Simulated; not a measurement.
## LaI: what a change of basis.ecutwfc, scf.max_iter does

Computed with a plane-wave PAW code (scalar-relativistic, PAW set soft_2): PBE, no spin polarisation, 420 eV cutoff, k-mesh 9×9×4. These are the settings of the reference run.

Cell:

```
La I
1.0
     3.98651    0.00000    0.00000
    -1.99325    3.45242    0.00000
     0.00000    0.00000    9.67859
La I
2 2
Direct
  0.00000 0.00000 0.00000
  0.00000 0.00000 0.50000
  0.33333 0.66667 0.25000
  0.66667 0.33333 0.75000
```

The reference run of this cell is solved again as a single point with these keys changed:

| key | reference run | changed run |
| --- | --- | --- |
| basis.ecutwfc | 420 | 30 |
| scf.max_iter | not typed | 50 |

**Question.** Does this change matter?

**Answer.** 

```
                                    quantity  reference run  changed run
energy, changed less reference (meV an atom)              0     695577.8
                              pressure (GPa)            0.0      -1262.7
                        largest force (eV/Å)           0.00         0.00
                        gap on the mesh (eV)           0.00         0.00
```

The energy moves by 695578 meV an atom (2782.31 eV for the cell). It took 10 iterations from the trained starting density. The change was made on purpose as a fault (a cutoff far too low); the changed values aren't properties of LaI.

Caveats: a single point, atoms not relaxed again; the changed cutoff lies under the advised one, so the shift is an error of the basis.

Timing: of two timed runs behind this (inputs of 4 atoms), the shorter needed 0.41 s of wall time and the longer 11 s, on 8 threads of Arm Neoverse V1. For example: PBE cell relaxation, 11 s. Launch command: `dft run input.yaml --threads 8 --pin off --max-ram 14336MiB --backend cpu --events-out ev --progress --plain --runs-dir out`. The hosts were shared, so the times are rough. The program was a development build.
